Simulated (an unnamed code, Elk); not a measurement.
## TiOs (Pm-3m): two all-electron programs compared

```
Ti Os
1.0
     3.08000    0.00000    0.00000
     0.00000    3.08000    0.00000
     0.00000    0.00000    3.08000
Ti Os
1 1
Cartesian
  1.5400 1.5400 1.5400
  0.0000 0.0000 0.0000
```

Cell and positions are as listed in the database, not relaxed. Both programs use PBEsol, scalar-relativistic bands, a 10×10×10 mesh for the density and a 16×16×16 mesh for the levels. Elk 11.2.3 with local patches: APW+lo, RKmax 7.5, extra and conduction local orbitals on the fine mesh. The unnamed code: LAPW with a basis error target of 1 meV/atom.

Task: How do the interband spectra along x compare, as means of ε₂ over windows of 3 eV (independent particles; Gaussian lines of σ = 0.15 eV in the unnamed code, Lorentzian lines of half width 0.11 eV in Elk)?

Result: 

```json
{"window (eV)": "3 to 6", "Elk": "19.07", "unnamed code": "19.39", "unnamed code/Elk": "1.02"}
{"window (eV)": "6 to 9", "Elk": "4.40", "unnamed code": "4.20", "unnamed code/Elk": "0.95"}
{"window (eV)": "9 to 12", "Elk": "2.20", "unnamed code": "2.12", "unnamed code/Elk": "0.96"}
{"window (eV)": "12 to 15", "Elk": "2.00", "unnamed code": "1.98", "unnamed code/Elk": "0.99"}
{"window (eV)": "15 to 18", "Elk": "2.29", "unnamed code": "2.32", "unnamed code/Elk": "1.01"}
{"window (eV)": "18 to 21", "Elk": "1.51", "unnamed code": "1.50", "unnamed code/Elk": "0.99"}
{"window (eV)": "21 to 24", "Elk": "0.81", "unnamed code": "0.80", "unnamed code/Elk": "0.99"}
{"window (eV)": "24 to 27", "Elk": "0.51", "unnamed code": "0.50", "unnamed code/Elk": "0.98"}
```

Lorentzian tails move some weight between windows, most of all next to a gap or a strong peak.

Keep in mind: no spin-orbit coupling on heavy atoms; these sums move with the mesh, by several per cent and more for small sheets; Fermi surface not resolved by the mesh.

Wall-clock times with 2 atoms in the input: PBEsol band structure in the unnamed code, 3.5 min, on one thread of Arm Neoverse V1. Time covers all that its run computed. The hosts were shared, so the times are rough. The unnamed code was a development build.
